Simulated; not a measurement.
A (001) slab of HfSi (Pnma (No. 62)), 12 planes, outer planes HfSi (top) and HfSi (bottom), with 24 atoms (Hf12Si12) in a surface cell of A = 26.172 Å², as cut from the bulk:

```
CELL_PARAMETERS angstrom
3.79486 0.00000 0.00000
0.00000 6.89667 0.00000
0.00000 0.00000 29.41710
ATOMIC_POSITIONS crystal
Hf 0.25000 0.32428 0.25495
Si 0.75000 0.04312 0.25739
Si 0.75000 0.54312 0.29660
Hf 0.25000 0.82428 0.29904
Hf 0.75000 0.17572 0.34415
Si 0.25000 0.45688 0.34659
Si 0.25000 0.95688 0.38580
Hf 0.75000 0.67572 0.38824
Hf 0.25000 0.32428 0.43336
Si 0.75000 0.04312 0.43579
Si 0.75000 0.54312 0.47500
Hf 0.25000 0.82428 0.47744
Hf 0.75000 0.17572 0.52256
Si 0.25000 0.45688 0.52500
Si 0.25000 0.95688 0.56421
Hf 0.75000 0.67572 0.56664
Hf 0.25000 0.32428 0.61176
Si 0.75000 0.04312 0.61420
Si 0.75000 0.54312 0.65341
Hf 0.25000 0.82428 0.65585
Hf 0.75000 0.17572 0.70096
Si 0.25000 0.45688 0.70340
Si 0.25000 0.95688 0.74261
Hf 0.75000 0.67572 0.74505
```

Theory: DFT PBE, scalar-relativistic, plane waves, PAW. Settings: cutoff 420 eV, Γ-centred mesh 9×5×1 on the computed 24-atom cell, Gaussian smearing of 0.10 eV; no spin polarisation.

Against the same 24 atoms in the bulk, the slab as cut lies 6.723 eV higher and the relaxed slab 6.113 eV higher.

(1) Work out the surface energy before and after relaxation.

(2) What is the ideal work of this cut, per area?

## Answers

(1) The slab has two faces, so γ = (E_slab − N·E_bulk)/(2A), the mean of both. As cut: 6.723/(2 × 26.172) = 0.1284 eV/Å², and 1 eV/Å² = 16.02 J/m², so γ = 2.06 J/m². Relaxed: 6.113/(2 × 26.172) = 0.1168 eV/Å² = 1.87 J/m². Relaxation recovers 9 % of the cost of cutting.

(2) Griffith's ideal work is 2γ: 4.12 J/m² if the new faces stay rigid, 3.74 J/m² if they relax. Other cuts parallel to this plane can cost less. One thickness was run, 12 planes, so γ can still shift with it.

Wall time of the runs, where recorded: PBE single point (2 runs, 8 to 24 atoms), 10 s to 2.2 min each on 4 threads of Intel Xeon Platinum 8488C (Sapphire Rapids); PBE cell relaxation (8 atoms), 2.5 min on 8 threads of AMD EPYC (Zen 3); PBE relaxation (24 atoms), 11 min on 4 threads of Intel Xeon Platinum 8488C (Sapphire Rapids). Launch command of the longest: `dft run input.yaml --threads 4 --pin off --max-ram 8192MiB --backend cpu --events-out ev --progress --plain --runs-dir out`. This isn't a like-for-like benchmark. The hosts were shared, so the times are rough. The program was a development build.
